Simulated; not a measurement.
Input and command of a calculation (plane waves; scalar-relativistic PAW potentials unless the input names others):

```yaml
crystal:
  lattice:
    - [4.6495, -2.368, 0.0]
    - [4.6495, 2.368, 0.0]
    - [-4.27315, 0.0, 7.91292]
  atoms:
    - { symbol: Ba, position: [0.8584323623, 0.1415676377, 0.25] }
    - { symbol: Ba, position: [0.1415676377, 0.8584323623, 0.75] }
    - { symbol: S, position: [0.8059125496, 0.5164339834, 0.0225948029] }
    - { symbol: S, position: [0.4835660166, 0.1940874504, 0.4774051971] }
    - { symbol: S, position: [0.1940874504, 0.4835660166, 0.9774051971] }
    - { symbol: S, position: [0.5164339834, 0.8059125496, 0.5225948029] }
basis:
  ecutwfc: 420
kpoints:
  mp_grid: { grid: [8, 8, 4] }
hamiltonian:
  xc: pbe
  hubbard: { sites: [{ species: S, l: p, u_eff: 40.0 }] }
scf:
  occupations: { method: gaussian, width: 0.02 }
  max_iter: 80
output:
  forces: true
  eigenvalues: true
  stress: true
```

```bash
dft run input.yaml --threads 1 --pin off --max-ram 2560MiB --backend cpu --events-out ev --progress --plain --runs-dir out
```

Abridged log:
```
Ba: projections on atomic orbitals take those of the free atom [Kr 4d10] 5s2 5p6 6s2, of charge +0.00 (hamiltonian.pseudopotentials.projection_atoms); the dataset's partial waves leave at most 9.7e-6 of an orbital's norm unspanned inside its sphere
S: projections on atomic orbitals take those of the free atom [Ne] 3s2 3p4, of charge +0.00 (hamiltonian.pseudopotentials.projection_atoms); the dataset's partial waves leave at most 1.6e-7 of an orbital's norm unspanned inside its sphere
Pseudopotentials: kind: paw
Pseudopotential: Ba, paw, valence charge 10, recommended cutoff 420 eV (normal)
Pseudopotential: S, paw, valence charge 6, recommended cutoff 420 eV (normal)
Functional definition: PBE
Crystal: 6 atoms, lattice volume = 174.243 Å³
Basis set: ecut = 420 eV, 3407 PW (Γ), exchange–correlation on 72×72×128 points (8 copies of the dense FFT grid, shifted against one another)
Bands: 28, of which v1, the nominal top of the filled ones, is band 22 counted from 1 (21 counted from 0)
Symmetry: 4 space group operations
Space group: C2/c (ITA 15), of the structure as read, at distance tolerance 5.6e-5 Å
k-points: 78 of 256
Initial density: superposition of atomic densities (chi_scale 0.1, normalization cell, long waves of neutral atoms under a Hubbard term (reshape's long-wave potential 0.00 eV rms, cloud 3.20 Å wide))
Initial wavefunctions: pseudopotential atomic-orbital guess
Functional: x = pbe(κ = 0.804, μ = 0.21951497), c = pbe(β = 0.06672455)
SCF iter   1: F=—  HF=-15436.197590 eV  |F-HF|=—  |Δ(HF+E_count)|=         —  Δρ=4.28e-2  dr2=3.69e0  ethr=3.10e-3  ⟨swp⟩=8.9  Hψ=12794  notcnv=0
SCF iter   2: F=—  HF=-15458.991422 eV  |F-HF|=—  |Δ(HF+E_count)|=    2.28e1  Δρ=2.52e-2  dr2=1.17e0  ethr=3.10e-3  ⟨swp⟩=3.0  Hψ=4911  notcnv=0  defer=118
SCF iter   3: F=—  HF=-15468.711034 eV  |F-HF|=—  |Δ(HF+E_count)|=    9.72e0  Δρ=6.58e-3  dr2=9.18e-2  ethr=2.67e-3  ⟨swp⟩=4.0  Hψ=5221  notcnv=0  defer=123
SCF iter   4: F=—  HF=-15468.772142 eV  |F-HF|=—  |Δ(HF+E_count)|=   6.11e-2  Δρ=2.09e-3  dr2=1.33e-2  ethr=2.09e-4  ⟨swp⟩=3.1  Hψ=4790  notcnv=0  defer=121
SCF iter   5: F=—  HF=-15468.783744 eV  |F-HF|=—  |Δ(HF+E_count)|=   1.16e-2  Δρ=3.17e-4  dr2=2.87e-4  ethr=3.01e-5  ⟨swp⟩=3.2  Hψ=5087  notcnv=0  defer=121
SCF iter   6: F=—  HF=-15468.784373 eV  |F-HF|=—  |Δ(HF+E_count)|=   6.28e-4  Δρ=7.91e-5  dr2=1.13e-5  ethr=6.52e-7  ⟨swp⟩=2.0  Hψ=3994  notcnv=0  defer=121
SCF iter   7: F=—  HF=-15468.784468 eV  |F-HF|=—  |Δ(HF+E_count)|=   9.53e-5  Δρ=2.53e-5  dr2=8.45e-7  ethr=2.58e-8  ⟨swp⟩=2.1  Hψ=3770  notcnv=0  defer=121
SCF iter   8: F=—  HF=-15468.784481 eV  |F-HF|=—  |Δ(HF+E_count)|=   1.24e-5  Δρ=1.31e-5  dr2=3.15e-7  ethr=2.27e-10  ⟨swp⟩=14.2  Hψ=14983  notcnv=0
SCF iter   9: F=-15468.784482 eV  HF=-15468.784482 eV  |F-HF|=1.85e-8  |Δ(HF+E_count)|=   1.73e-6  Δρ=2.82e-6  dr2=2.50e-8  ethr=2.27e-10  ⟨swp⟩=4.1  Hψ=10793  notcnv=0
SCF 1 converged in 9 iterations: F = -15468.784482 eV  dr2 = 2.50e-8
SCF converged after 9 iterations
Free energy (F): -15468.784482 eV
Harris-Foulkes:  -15468.784482 eV  (|F-HF|=1.85e-8)
Internal energy: -15468.784482 eV  (E = F + TS)
E sigma→0 (E₀):  -15468.784482 eV
Fermi energy:    4.938784 eV
--- Forces (eV/Å), atoms counted from 1 ---
  atom   1  Ba     0.00000000     0.27731382     0.00000000
  atom   2  Ba     0.00000000    -0.27731382     0.00000000
  atom   3  S     -0.20948835    -0.08651231    -0.30244208
  atom   4  S      0.20948835    -0.08651231     0.30244208
  atom   5  S      0.20948835     0.08651231     0.30244208
  atom   6  S     -0.20948835     0.08651231    -0.30244208
--- Stress (GPa, compression-positive) ---
        5.652940       0.000000       0.640227
        0.000000       3.121875       0.000000
        0.640228       0.000000       2.520575
  P = ⅓ Tr σ = 3.7651 GPa (37.651 kbar)
Occupation matrices written to <dir>
```

Q: Find the fault.

A: The fault is an enormous or negative U (hamiltonian.hubbard: not typed → {"sites": [{"species": "S", "l": "p", "u_eff": 40.0}]}, the first being the value of the sound run). Setting it back cures it. The run converged all the same, with an energy at zero smearing 7.9 eV/atom above the reference's (the Hamiltonian itself differs), pressure 3.77 GPa, largest force 0.378 eV/Å, gap on the mesh 4.20 eV, so convergence alone doesn't show that an input is right. A reference run on usual settings, whose relaxation ended at this geometry, converged, and the end of its own relaxation has pressure 1.16 GPa, largest force 0.002 eV/Å, gap on the mesh 1.57 eV (its cell was held, or driven to that pressure on purpose).

The run took 40 s on 1 thread of Arm Neoverse V1, on a shared host, peak memory 0.76 GiB.